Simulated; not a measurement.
Crystal: TlI.

```
Tl I
1.0
     4.19800    0.00000    0.00000
     0.00000    4.19800    0.00000
     0.00000    0.00000    4.19800
Tl I
1 1
Direct
  0.00000 0.00000 0.00000
  0.50000 0.50000 0.50000
```

Base run:

| Property | Result |
| --- | --- |
| Program | unnamed code |
| Functional | HSE06 |
| Potentials or basis | all-electron PAW datasets made for the crystal |
| Cutoff | 290 eV (chosen from the basis error) |
| k mesh | 4 × 4 × 4 |
| Occupations | fermi-dirac, width 0.05 eV |
| Spin | no spin polarisation |

Its results: band gap on the k mesh 2.25 eV, indirect (least direct gap 2.59 eV); pressure 1.1 GPa.

Problem. The run is repeated on the same cell with these changes: functional from HSE06 to PBE; cutoff from 290 eV (chosen from the basis error) to 240 eV (chosen from the basis error). What comes out?

Solution. Band gap on the k mesh 1.68 eV, indirect (least direct gap 1.96 eV); pressure 1.4 GPa.

HSE06 gives the wider gap, since exact exchange removes part of the self-interaction.

Caveats: spin-orbit coupling is left out, which as a rule narrows the gap of such compounds by several tenths of an eV.

A k mesh can miss the band edges.

The runs don't all hold the same shells in valence.

Wall times with 2 atoms in the input: PBE single point, 3.2 s; HSE06 single point, 2.2 min. They ran on one thread of AMD EPYC 7R43 (Zen 3). The times give a sense of scale, and aren't a controlled comparison. The hosts were shared with other jobs. The program was a development build.
